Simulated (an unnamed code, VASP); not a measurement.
This is a calculation of Sr3SnO for the unnamed code.

The input input.yaml:

```yaml
crystal:
  lattice:
    - [5.12, 0.0, 0.0]
    - [0.0, 5.12, 0.0]
    - [0.0, 0.0, 5.12]
  atoms:
    - { symbol: Sn, position: [0.0, 0.0, 0.0] }
    - { symbol: Sr, position: [0.5, 0.5, 0.0] }
    - { symbol: Sr, position: [0.5, 0.0, 0.5] }
    - { symbol: Sr, position: [0.0, 0.5, 0.5] }
    - { symbol: O, position: [0.5, 0.5, 0.5] }
hamiltonian:
  xc: pbe
  pseudopotentials: { kind: paw }
kpoints:
  mp_grid: { grid: [5, 5, 5] }
scf:
  occupations: { method: fermi_dirac, width: 0.05 }
output:
  forces: true
  stress: true
relax:
  f_tol: 0.01
  max_steps: 40
  cell: { stress_tol: 0.05 }
```

Potentials or basis: unnamed-code PAW.

The run is started by

```bash
$ dft run input.yaml --threads 2 --pin off --max-ram 5632MiB --backend cpu --events-out ev --progress --plain --runs-dir out
```

Problem. Translate it to VASP 6.6.1. Potentials there: VASP PAW PBE potentials, release 54 (Sn_d, Sr_sv, O).

Solution. As run (the cutoff follows the program's own potentials):

File INCAR:

```
SYSTEM = Sr3SnO
  PREC = Accurate
  ENCUT = 600
  EDIFF = 1E-6
  ISMEAR = -1
  SIGMA = 0.05
  LREAL = .False.
  LASPH = .True.
  NELM = 80
  ALGO = Normal
  ISIF = 3
  LWAVE = .False.
  LCHARG = .False.
  GGA = PE
  IBRION = 2
  NSW = 60
  EDIFFG = -0.01
```

Contents of KPOINTS:

```
regular mesh
0
Gamma
  5 5 5
  0 0 0
```

File POSCAR:

```
Sr3SnO
1.0
    5.1200000000      0.0000000000      0.0000000000
    0.0000000000      5.1200000000      0.0000000000
    0.0000000000      0.0000000000      5.1200000000
Sn Sr O
1 3 1
Direct
    0.0000000000      0.0000000000      0.0000000000
    0.5000000000      0.5000000000      0.0000000000
    0.5000000000      0.0000000000      0.5000000000
    0.0000000000      0.5000000000      0.5000000000
    0.5000000000      0.5000000000      0.5000000000
```

Potentials or basis: VASP PAW PBE potentials, release 54 (Sn_d, Sr_sv, O).

Run with:

```console
$ cat potpaw_PBE.54/Sn_d/POTCAR potpaw_PBE.54/Sr_sv/POTCAR potpaw_PBE.54/O/POTCAR > POTCAR
$ mpirun -np 1 vasp_std > vasp.out
```

Both were run:

|  | VASP | unnamed code | unnamed code less VASP |
| --- | --- | --- | --- |
| relaxed volume (Å³/atom) | 27.78 | 27.68 | -0.102 |
| relaxed cell length with the largest relative difference (Å) | 5.179 | 5.173 | -0.0064 |
| energy change over the relaxation (meV/atom) | -5 | -4 | +1.0 |

Caveats: the plane-wave basis is chosen anew once the cell has moved, so the energies of steps on either side of that aren't comparable (unnamed code). PBE usually gives volumes a little too large and moduli too small. Zero-point motion and thermal expansion aren't in these numbers.

Time and hardware:

|  | unnamed code | VASP |
| --- | --- | --- |
| wall time | 11 s | not given |
| run on | 2 threads | 1 core |
| processor | Intel Xeon at 2.5 GHz (Skylake/Cascade Lake) | Intel Xeon Platinum 8488C (Sapphire Rapids) |
| launch command | `dft run input.yaml --threads 2 --pin off --max-ram 5632MiB --backend cpu --events-out ev --progress --plain --runs-dir out` | `mpirun -np 1 vasp_std > vasp.out` |

Each time is that of a single run on a shared host, so it is rough. The unnamed code's time covers its whole relaxation, of 4 steps. The unnamed code was a development build. These times show the scale of the cost.
